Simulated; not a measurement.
BF3 on a (110) slab of GaSb (F-43m (No. 216)), 4 planes, outer planes GaSb (top) and GaSb (bottom), 1 a cell of 53.1 Å², relaxed and still whole (its atoms last):

```xyz
20
Lattice="8.6681 0.0000 0.0000 0.0000 6.1293 0.0000 0.0000 0.0000 26.4811" Properties=species:S:1:pos:R:3 pbc="T T T"
Ga    2.1670    3.0646    8.0000
Ga    6.5011    3.0646    8.0000
Sb    4.3340    1.5323    8.0000
Sb    0.0000    1.5323    8.0000
Ga    4.3340    0.0000   10.1670
Ga    0.0000    0.0000   10.1670
Sb    6.5011    4.5969   10.1670
Sb    2.1670    4.5969   10.1670
Ga    6.5134    3.1064   12.4658
Ga    2.1812    3.1348   12.4910
Sb    0.0203    1.5889   12.3163
Sb    4.3401    1.5830   12.3301
Ga    0.0302   -0.3278   14.1090
Ga    4.3152   -0.3342   14.1264
Sb    2.1718    4.4333   14.8447
Sb    6.5117    4.4733   14.7641
B     7.4074    2.3168   17.0344
F     7.7466    3.2870   17.8722
F     8.3469    1.7745   16.2502
F     6.2126    1.7420   17.1094
```

Theory: DFT PBE+D3(BJ), scalar-relativistic, plane waves, PAW. Settings: cutoff 420 eV, Γ-centred mesh 2×3×1 on the computed 20-atom cell, Gaussian smearing of 0.10 eV; no spin polarisation. The cell repeats along c with a dipole correction in the vacuum.

It binds with 0.27 eV a molecule against the clean slab and the free molecule (no zero-point or thermal terms); its shortest contact is F–Ga 3.02 Å. Take first-order desorption with no barrier to adsorption, no reaction on the face and an assumed prefactor of 10^13 s⁻¹.

Problem. How long does a molecule stay at 400 K?

Solution. τ = ν⁻¹·exp(E/k_BT) with k_BT = 0.0345 eV: E/k_BT = 7.8, so τ ≈ 3×10^-10 s. At about one hit a site a second (10⁻⁶ mbar) the coverage is near τ × 1 s⁻¹, so a layer needs more than atmospheric pressure.

Problem. Where does its peak lie in a desorption experiment heated at 2 K/s?

Solution. The peak obeys E/(k_B·T_p²) = (ν/β)·exp(−E/k_BT_p). Solving gives T_p ≈ 103 K (E/k_BT_p = 30.5). An error of 0.1 eV in E moves it by about 38 K, and larger molecules have larger prefactors, which lowers it.

Problem. Is this physisorption or chemisorption?

Solution. The tightest contact, B–Sb 3.26 Å, is 1.46 times the sum of covalent radii, and deformation and lateral interaction add up to +0.05 eV; about 0.02 e cross the plane between them. This is physisorption.

The clean reference is an ideal cut relaxed in this small cell. Real faces with dangling bonds reconstruct or are passivated, and a lower clean face would weaken the binding, shorten τ and lower T_p.

Wall time of the runs, where recorded: PBE+D3(BJ) cell relaxation (2 atoms), 2.3 s; PBE+D3(BJ) single point (3 runs, 4 to 20 atoms), 1.8 to 11 s each; PBE+D3(BJ) relaxation (5 runs, 4 to 20 atoms), 15 s to 14 min each. They ran on 4 threads of AMD EPYC 9R45 (Zen 5) or Intel Xeon Platinum 8559C (Emerald Rapids). Launch command of the longest: `dft run input.yaml --threads 4 --pin off --max-ram 10240MiB --backend cpu --events-out ev --progress --plain --runs-dir out`. Each time covers all that its run computed. The hosts were shared, and the program was a development build.
